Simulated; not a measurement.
## TiSeS: equation of state with PBEsol

TiSeS:

```
CELL_PARAMETERS angstrom
3.48827 0.00000 0.00000
-1.74413 3.02093 0.00000
0.00000 0.00000 6.18189
ATOMIC_POSITIONS crystal
Se 0.66667 0.33333 0.24321
Ti 0.33333 0.66667 0.98598
S 0.00000 0.00000 0.77081
```

The cell comes from a database or a generator and needn't be the stable form of this composition.

```yaml
Program: an electronic-structure code
Task: equation of state
Functional: PBEsol
Potentials_or_basis: built-in PAW
Cutoff: 420 eV
Density_cutoff: 1680 eV
k_mesh: 9 × 9 × 5
Occupations: fermi-dirac, width 0.05 eV
Spin: no spin polarisation
```

```
Equilibrium volume                        : 21.01 Å³/atom
Bulk modulus at fixed shape and positions : 90 GPa
Pressure derivative of the bulk modulus   : 4.1
```

Energy against volume, from the lowest point:
```tsv
volume (Å³/atom)	energy (meV/atom)
20.412	4.69
20.846	0.00
21.280	0.55
21.715	5.83
22.149	15.35
22.583	28.69
23.017	45.48
```

All runs of the series together: 26 s on 2 threads of Arm Neoverse V2, on a shared host.

Caveat: the cell was scaled at fixed shape and fractional positions, which overstates the stiffness of a crystal with free parameters, most of all of layers and chains; this functional lacks dispersion, which binds the layers, so the pressure and a relaxed spacing across them are unreliable.
